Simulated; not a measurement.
## ZrS at 25 GPa (stress–strain coefficients): relaxed-ion elastic tensor

Method: DFT PBEsol, scalar-relativistic, plane waves, PAW. Cutoff 420 eV, 14×14×14 k-points (Γ-centred), Fermi-Dirac smearing of 0.15 eV. No spin polarisation.

The cell, relaxed at 25 GPa:
```xyz
2
Lattice="0.0000 2.4764 2.4764 2.4764 0.0000 2.4764 2.4764 2.4764 0.0000" Properties=species:S:1:pos:R:3 pbc="T T T"
Zr    0.0000    0.0000    0.0000
S     2.4764    2.4764    2.4764
```

In a metal, frequencies and elastic constants depend on the k mesh and the smearing, soft modes and shear constants most. Other phases may be more stable at this pressure. A semilocal functional can close a gap that the real compound has.

**Question.** Give the relaxed-ion elastic constants (GPa, Voigt order xx yy zz yz xz xy, on the axes of the cell above).

**Answer.**
C11 = 608.5, C12 = 70.1, C13 = 70.1, C22 = 608.5, C23 = 70.1, C33 = 608.5, C44 = 28.0, C55 = 28.0, C66 = 28.0 GPa; the others vanish.

**Question.** Is the crystal stable against homogeneous strain?

**Answer.** Yes: the least eigenvalue of the tensor is 28.0 GPa.

**Question.** And the moduli of a polycrystal (Hill averages)?

**Answer.** B = 250 GPa, G = 84 GPa, E = 227 GPa, ν = 0.35.

Cost: 1 run of about 1.2 core-minutes, on Arm Neoverse V1 (shared hosts).